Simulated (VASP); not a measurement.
The system is InTe.

```
Te In
1.0
     0.00000    3.08000    3.08000
     3.08000    0.00000    3.08000
     3.08000    3.08000    0.00000
Te In
1 1
Direct
  0.50000 0.50000 0.50000
  0.00000 0.00000 0.00000
```

| Item | Value |
| --- | --- |
| Program | VASP 6.6.1 |
| Task | relaxation of cell and atoms |
| Functional | LDA |
| Potentials or basis | VASP PAW LDA potentials, release 64 (Te, In_d) |
| Cutoff | 600 eV |
| k mesh | 8 × 8 × 8 |
| Occupations | fermi-dirac, width 0.05 eV |
| Spin | no spin polarisation |

At the start: pressure -1.3 GPa; volume 29.22 Å³/atom.

Question: How do energy, volume and symmetry change on relaxing?

Answer: Over 3 steps the energy falls by 2.8 meV/atom and the volume is 28.51 Å³/atom (-2.4 %); space group Fm-3m (No. 225, to 0.05 Å).

Step by step:
| step | energy change (eV) | largest force (eV/Å) | pressure (GPa) | volume (Å³) |
| --- | --- | --- | --- | --- |
| 1 | 0.0000 | 0.0000 | -1.29 | 58.44 |
| 2 | -0.0048 | 0.0000 | 0.51 | 56.47 |
| 3 | -0.0056 | 0.0000 | -0.01 | 57.02 |

Final structure:
```yaml
crystal:
  lattice:
    - [0.00000, 3.05494, 3.05494]
    - [3.05494, 0.00000, 3.05494]
    - [3.05494, 3.05494, 0.00000]
  atoms:
    - { symbol: Te, position: [0.50000, 0.50000, 0.50000] }
    - { symbol: In, position: [0.00000, 0.00000, 0.00000] }
```

The LDA cell relaxation behind this (2 atoms in its input) took 39 s (wall time) on one MPI rank of Intel Xeon Platinum 8488C (Sapphire Rapids). Launch command: `mpirun -np 1 vasp_std > vasp.out`. The host was shared, so the time is rough.
